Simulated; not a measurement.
## How much do the gradients of ZnSiH₁₂O₆F₆ depend on the method?

Cell: a computed structure from the Materials Project (it need not be an observed phase), atoms as given.

Space group R-3:H (No. 148); a = 9.5633, c = 9.8410 Å, γ = 120.00°.

```csv
site,Wyckoff,site symmetry,x,y,z
Zn,3a,-3.,0.0000,0.0000,0.0000
Si,3b,-3.,0.0000,0.0000,0.5000
H3,18f,1,0.8213,0.8346,0.7793
H4,18f,1,0.8755,0.6300,0.4416
O,18f,1,0.8464,0.5167,0.4556
F,18f,1,0.8392,0.8728,0.6009
```

One atom of each set is listed; the run and its k-mesh use a cell of 26 atoms with edges of 6.42, 6.42, 6.42 Å.

First run. All values are calculated (DFT, PBE, plane waves and PAW, scalar-relativistic, 420 eV cutoff, Γ-centred 4×4×4 k-points, Fermi–Dirac smearing 0.02 eV), not measured.

| site | V_zz (10²¹ V/m²) | η |
| --- | --- | --- |
| Zn | 0.095 | 0.00 |
| Si | 0.022 | 0.00 |
| H3 | 3.57 | 0.13 |
| H4 | 3.54 | 0.13 |
| O | -14.68 | 0.65 |
| F | 12.59 | 0.27 |

Second run. The same atoms and settings, except that the functional is r2SCAN and the cutoff is 500 eV.

**Question.** What does the second run give?

**Answer.** 

```tsv
site	V_zz	η	change of V_zz
Zn	0.12	0.00	+0.03
Si	0.016	0.00	-0.01
H3	3.48	0.14	-0.09
H4	3.45	0.14	-0.09
O	-14.93	0.66	-0.25
F	12.58	0.24	-0.01
```

The largest change of V_zz is on O, from -14.68 to -14.93. In per cent, |V_zz| changes by -3 on H, +2 on O, 0 on F (all sites that start above 0.5).

The lattice is static: at room temperature water may turn and average the couplings of its hydrogen.
For the second run: The largest force is 0.6 eV/Å, so the atoms aren't at the calculated equilibrium and relaxing them would move these values. With these PAW files V_zz is typically within 2 to 3 % of all-electron values, but misses above 10 % occur on Zn.

Of two timed runs behind this (inputs of 26 atoms), the shorter took 36 s of wall time and the longer 65 s, on one thread of Arm Neoverse V1. Launch command: `dft run input.yaml --threads 1 --pin off --max-ram 2560MiB --backend cpu --events-out ev --progress --plain --runs-dir out`. The hosts were shared with other jobs. The program was a development build.
